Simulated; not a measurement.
## Na on a Gd site in Gd2CuO4, calculated

Computed with a plane-wave PAW code (scalar-relativistic, PAW set soft_2): PBE, collinear spin, 420 eV cutoff, k-mesh 5×5×5.

The relaxed host crystal (no gap at this level of theory):

```cif
data_structure
_symmetry_space_group_name_H-M 'P 1'
_symmetry_Int_Tables_number 1
_cell_length_a 6.5954
_cell_length_b 6.5954
_cell_length_c 6.5954
_cell_angle_alpha 145.536
_cell_angle_beta 145.536
_cell_angle_gamma 49.537
_cell_volume 91.45
loop_
_atom_site_label
_atom_site_type_symbol
_atom_site_fract_x
_atom_site_fract_y
_atom_site_fract_z
_atom_site_occupancy
Gd1 Gd 0.34909 0.34909 0.00000 1
Gd2 Gd 0.65091 0.65091 0.00000 1
Cu1 Cu 0.00000 0.00000 0.00000 1
O1 O 0.75000 0.25000 0.50000 1
O2 O 0.25000 0.75000 0.50000 1
O3 O 0.50000 0.00000 0.50000 1
O4 O 0.00000 0.50000 0.50000 1
```

Supercell of 21 atoms, rows of the matrix [[-1,-1,-2],[0,0,-1],[1,-2,-1]] times the cell vectors; Na on a Gd site at (0.349, 0.349, 0.000) in fractions of the cell above. Atoms are relaxed at the host's cell, from a start shaken by 0.05 Å near the defect. The cell loses 1 of its 6 Gd, so this is a heavily doped crystal.

Distances from the Na atom (Å), by shell of the perfect crystal:

| shell | perfect crystal | relaxed, charge 0 |
| --- | --- | --- |
| 4 O | 2.29 | 2.38 |

```csv
charge,moment of the cell (μB),moment on Na (μB),gap of the cell on the mesh (eV)
0,33.61,0.00,0.00
```

Formation energy of the neutral defect: 7.69 eV, taking atoms from and to the elements' standard states (no corrections for gases), so it belongs to those chemical potentials alone.

Relaxed cell at charge 0:

```
Gd2CuO4 Na_Gd charge 0
1.0
    -3.9077   -3.9077    0.0000
    -1.9538   -1.9538    5.9887
    -7.8154    3.9077    0.0000
Na Gd Cu O
1 5 3 12
Direct
  0.3134 0.7044 0.6669
  0.9822 0.7004 0.3349
  0.6502 0.7004 0.9990
  0.0158 0.3001 0.6669
  0.6793 0.3036 0.3375
  0.3499 0.3036 0.9963
  0.6721 0.9887 0.6669
  0.3342 0.9931 0.3377
  0.0049 0.9932 0.9962
  0.0745 0.4930 0.8390
  0.7639 0.4933 0.4952
  0.4156 0.5025 0.1667
  0.2465 0.4930 0.4949
  0.9154 0.5025 0.1671
  0.5921 0.4934 0.8387
  0.3359 0.0104 0.8402
  0.9873 0.0113 0.4950
  0.6658 0.9969 0.1656
  0.5089 0.0104 0.4937
  0.1644 0.9969 0.1683
  0.8155 0.0114 0.8388
```

Caveats: Gd without a U keeps its half-filled shell, but its 4f levels lie too near the Fermi level; open f or d shells may hold a state above the lowest; small supercell, so energies and levels can be off by tenths of an eV; one random start near the defect, so other minima are possible.

Wall-clock times, where recorded: PBE single point (21 atoms), 28 s; PBE cell relaxation (7 atoms), 75 s; PBE relaxation (21 atoms), 7.6 min. They ran on 8 threads of Intel Xeon 6975P-C (Granite Rapids). Launch command: `dft run input.yaml --threads 8 --pin off --max-ram 14336MiB --backend cpu --events-out ev --progress --plain --runs-dir out`. Each time covers all that its run computed. The machines were shared, and the program was a development build.
